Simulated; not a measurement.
Wanted: the native input for a run.

| Property | Result |
| --- | --- |
| Task | band structure |
| Functional | r2SCAN |
| Potentials or basis | all-electron LAPW, scalar-relativistic |
| Cutoff | 155 eV (chosen from the basis error) |
| Basis error allowed | 0.001 eV/atom |
| k mesh | 11 × 11 × 11 |
| Occupations | fermi-dirac, width 0.05 eV |
| Spin | no spin polarisation |

Crystal: Sn.

```
CELL_PARAMETERS angstrom
-1.72654 1.77555 2.33834
1.72654 -1.77555 2.33834
1.72654 1.77555 -2.33834
ATOMIC_POSITIONS crystal
Sn 0.00000 0.00000 0.00000
```

This isn't the form of Sn at room conditions, which is tetragonal (white tin).

One way to write it, as run:

input.yaml

```yaml
crystal:
  lattice:
    - [-1.726539, 1.775547, 2.338342]
    - [1.726539, -1.775547, 2.338342]
    - [1.726539, 1.775547, -2.338342]
  atoms:
    - { symbol: Sn, position: [0.0, 0.0, 0.0] }
kpoints:
  mp_grid: { grid: [11, 11, 11] }
  band_path:
    path:
      - [0.0, 0.0, 0.0]
      - [-0.3862939988, 0.3862939988, 0.3862939988]
      - [-0.2804352521, 0.2804352521, 0.4921527456]
      - [0.0, 0.0, 0.5]
      - [0.25, 0.25, 0.25]
      - [0.0, 0.5, 0.0]
      - [0.3862939988, 0.6137060012, -0.3862939988]
      - [0.5, 0.5, -0.5]
    npoints: 12
scf:
  occupations: { method: fermi_dirac, width: 0.05 }
hamiltonian:
  xc: r2scan
  pseudopotentials: { kind: all_electron, lapw: { basis_error: 0.001 } }
output:
  forces: true
  stress: true
  eigenvalues: true
```

Potentials or basis: all-electron LAPW, scalar-relativistic.

The run is started by

```sh
$ dft run input.yaml --threads 1 --pin off --max-ram 3072MiB --backend cpu --events-out ev --progress --plain --runs-dir out
```

It gave:

```
Pressure                : -2.2 GPa
Band gap along the path : none (metal or under the smearing width)
```

Caveat: spin-orbit coupling is left out, which moves the levels of the heavy elements.

It took 16 s on 1 thread of Arm Neoverse V2, with other jobs on the host, peak memory 0.39 GiB.
